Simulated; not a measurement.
Input, command and steps of a relaxation.

```yaml
crystal:
  lattice:
    - [0.0, 3.6745464336, 3.6745464336]
    - [3.6745464336, 0.0, 3.6745464336]
    - [3.6745464336, 3.6745464336, 0.0]
  atoms:
    - { symbol: Sr, position: [0.0, 0.0, 0.0] }
    - { symbol: Br, position: [0.25, 0.25, 0.25] }
    - { symbol: Br, position: [0.75, 0.75, 0.75] }
basis:
  ecutwfc: 420
kpoints:
  mp_grid: { grid: [6, 6, 6] }
hamiltonian:
  xc: pbe
scf:
  occupations: { method: gaussian, width: 0.02 }
output:
  forces: true
  stress: true
  eigenvalues: true
  write_density: true
  write_potential: true
  elf: true
  volumetric_format: npy
relax:
  adjacent_minimum: "off"
  f_tol: 0.01
  max_steps: 60
  cell: { stress_tol: 0.1 }
```

```bash
dft run input.yaml --threads 1 --pin off --max-ram 2560MiB --backend cpu --events-out ev --progress --plain --runs-dir out
```

The calculation used an electronic-structure code, DFT PBE, scalar-relativistic, plane waves, PAW.

Of 4 frames 3 are shown, positions in Å and forces in eV/Å; the SCF threshold varies from step to step. Steps run on the plane waves of an earlier cell, with a Pulay correction in the pressure. The basis is chosen afresh for the last frame, the zero of the energies, and at times for earlier ones too; energy and pressure step there, also at an unchanged geometry.

```xyz
3
Lattice="0.0000 3.6745 3.6745 3.6745 0.0000 3.6745 3.6745 3.6745 0.0000" Properties=species:S:1:pos:R:3:forces:R:3 pbc="T T T" step=1 free_energy_over_end_meV_per_atom=5.42 pressure_GPa=1.28
Sr    0.0000    0.0000    0.0000    0.0000    0.0000    0.0000
Br    1.8373    1.8373    1.8373    0.0000    0.0000    0.0000
Br    5.5118    5.5118    5.5118    0.0000    0.0000    0.0000
3
Lattice="0.0000 3.7193 3.7193 3.7193 0.0000 3.7193 3.7193 3.7193 0.0000" Properties=species:S:1:pos:R:3:forces:R:3 pbc="T T T" step=2 free_energy_over_end_meV_per_atom=0.14 pressure_GPa=0.16
Sr    0.0000    0.0000    0.0000    0.0000    0.0000    0.0000
Br    1.8597    1.8597    1.8597    0.0000    0.0000    0.0000
Br    5.5790    5.5790    5.5790    0.0000    0.0000    0.0000
3
Lattice="0.0000 3.7258 3.7258 3.7258 0.0000 3.7258 3.7258 3.7258 0.0000" Properties=species:S:1:pos:R:3:forces:R:3 pbc="T T T" step=4 free_energy_over_end_meV_per_atom=0.00 pressure_GPa=0.01
Sr    0.0000    0.0000    0.0000    0.0000    0.0000    0.0000
Br    1.8629    1.8629    1.8629    0.0000    0.0000    0.0000
Br    5.5886    5.5886    5.5886    0.0000    0.0000    0.0000
```

It took 3.7 s on 1 thread of Intel(R) Xeon(R) 6975P-C (Granite Rapids), with other jobs on the host, peak memory 0.37 GiB.